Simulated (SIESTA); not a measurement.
Sr3SnO under changes of volume

One of the cells (26.844 Å³/atom); the others are scaled copies at fixed shape and fractional positions:

```
CELL_PARAMETERS angstrom
5.12000 0.00000 0.00000
0.00000 5.12000 0.00000
0.00000 0.00000 5.12000
ATOMIC_POSITIONS crystal
Sn 0.00000 0.00000 0.00000
Sr 0.50000 0.50000 0.00000
Sr 0.50000 0.00000 0.50000
Sr 0.00000 0.50000 0.50000
O 0.50000 0.50000 0.50000
```

```yaml
Program: SIESTA 5.4.2
Functional: PBEsol
Potentials_or_basis: PseudoDojo 0.4 standard (PBEsol files)
Basis: DZP (energy shift 0.003 Ry; two zetas on semicore shells; d shell added on Sr)
Grid_cutoff: 800 Ry
Energy_shift: 0.003 Ry
k_mesh: 4 × 4 × 4
Occupations: fermi-dirac, width 0.05 eV
Spin: no spin polarisation
```

| volume (Å³/atom) | energy over the lowest point (meV/atom) | pressure (GPa) |
| --- | --- | --- |
| 25.233 | 9.92 | 2.7 |
| 25.770 | 2.93 | 1.5 |
| 26.307 | 0.00 | 0.3 |
| 26.844 | ? | ? |
| 27.380 | 4.58 | -1.6 |
| 27.917 | 11.46 | -2.5 |
| 28.454 | 20.93 | -3.2 |

Problem. What does the run at 26.844 Å³/atom give?

Solution. Energy over the lowest point 0.64 meV/atom; pressure -0.7 GPa.

Worked out: A Birch-Murnaghan fit of order 3 (a polynomial in V^(-2/3)) to the other rows has its minimum at 26.47 Å³/atom with B0 = V·E''(V) = 52 GPa and B' = 4.3. It gives 0.67 meV/atom at 26.844 Å³/atom, against the run's 0.64, and -dE/dV = -0.7 GPa, against -0.7.

Energies are extrapolated to zero smearing.

Caveats: the basis of atomic orbitals isn't converged, which shifts pressures, moduli and gaps.

Cost: 7 timed runs behind this (PBEsol single point; inputs of 5 atoms) took 1.8 to 2.6 min of wall time each (median 2.3 min), on one thread of Arm Neoverse V2. Launch command of the longest: `siesta < Sr3SnO.fdf > Sr3SnO.out 2>&1`. The hosts were shared with other jobs, which can slow a run.
